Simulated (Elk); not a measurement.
GdS (Fm-3m): Fourier components of the computed spin density

```
Gd S
1.0
     0.00000    2.79560    2.79560
     2.79560    0.00000    2.79560
     2.79560    2.79560    0.00000
Gd S
1 1
Cartesian
  0.0000 0.0000 0.0000
  2.7956 2.7956 2.7956
```

The source of the geometry is a structure from the Materials Project; atoms and cell stay fixed.

Settings: PBE, 10×10×10 k mesh, Fermi–Dirac smearing of 0.05 eV. Elk is version 11.2.3 with local patches, all-electron APW+lo. Site moments are integrated in spheres about the atoms. Seed fields start moments on Gd1↑.

Site moments (μB): Gd1 6.76, S2 -0.04. Cell moment 6.73 μB.

F_M is the Fourier component of the spin density over the cell (no orbital part, no thermal factor), F_c that of the electron density; indices refer to the reciprocal vectors of the cell shown.

```
   h k l  equivalent reflections  sin θ/λ (1/Å)  size of F_M (μB/cell)  size of F_c (e/cell)
   0 0 0                       1          0.000                  6.735                 80.00
   1 1 1                       8          0.155                  5.788                 43.10
 0 -1 -1                       6          0.179                  5.459                 65.90
   1 2 1                      12          0.253                  4.472                 58.85
 0 -1 -2                      24          0.297                      ?                 37.15
  -2 0 0                       8          0.310                  3.741                 54.15
   2 2 0                       6          0.358                  3.168                 50.73
-3 -1 -1                      24          0.390                  2.792                 32.78
  -1 1 2                      24          0.400                  2.686                 47.99
   2 3 3                      24          0.438                  2.298                 45.75
   3 1 3                      24          0.465                  2.054                 29.70
   0 0 3                       8          0.465                  2.050                 29.72
  0 -2 2                      12          0.506                      ?                 42.15
-4 -1 -2                      48          0.529                  1.533                 27.44
  -1 3 0                      24          0.537                  1.478                 40.66
   3 3 0                       6          0.537                  1.493                 40.65
-4 -1 -3                      24          0.566                  1.292                 39.30
   4 1 0                      24          0.586                  1.157                 25.67
   4 2 0                      24          0.593                  1.122                 38.07
   4 0 0                       8          0.620                  0.972                 36.93
   0 3 4                      24          0.639                  0.888                 24.22
  -3 2 0                      24          0.639                  0.874                 24.23
   3 5 2                      24          0.645                  0.845                     ?
-1 -5 -2                      48          0.669                  0.735                 34.90
  1 0 -4                      24          0.687                  0.663                 23.01
  4 -1 2                      48          0.687                  0.668                 23.01
```

Task: What belongs in the row "0 -2 2", column "size of F_M (μB/cell)"?

Result: 1.705.

Task: Fill in "size of F_M (μB/cell)" for the row "0 -1 -2".

Result: 3.917.

Task: Fill in "size of F_c (e/cell)" for the row "3 5 2".

Result: 35.88.

Task: One atom carries nearly all of the moment. What form factor |F_M|/|F_M(000)| does (0 -1 -1) give?

Result: 0.81 at sin θ/λ = 0.179 1/Å.

Elk makes no search for lower states. Without U a semilocal functional puts the f levels too near the Fermi level, which can change moments and the order of magnetic states; site and cell moments are spin moments. Spin–orbit coupling is left out although heavy atoms are present. With open f shells a run can end in a state that isn't the lowest. The magnetic state is the one that this cell and start allow. It needn't be the compound's measured order, which may need a larger cell or be absent.

Time and hardware: the Elk run behind this (2 atoms in its input) took 41 s of wall time on 2 threads of Arm Neoverse V2. Launch command: `OMP_NUM_THREADS=2 elk`. The host was shared, so the time is rough.
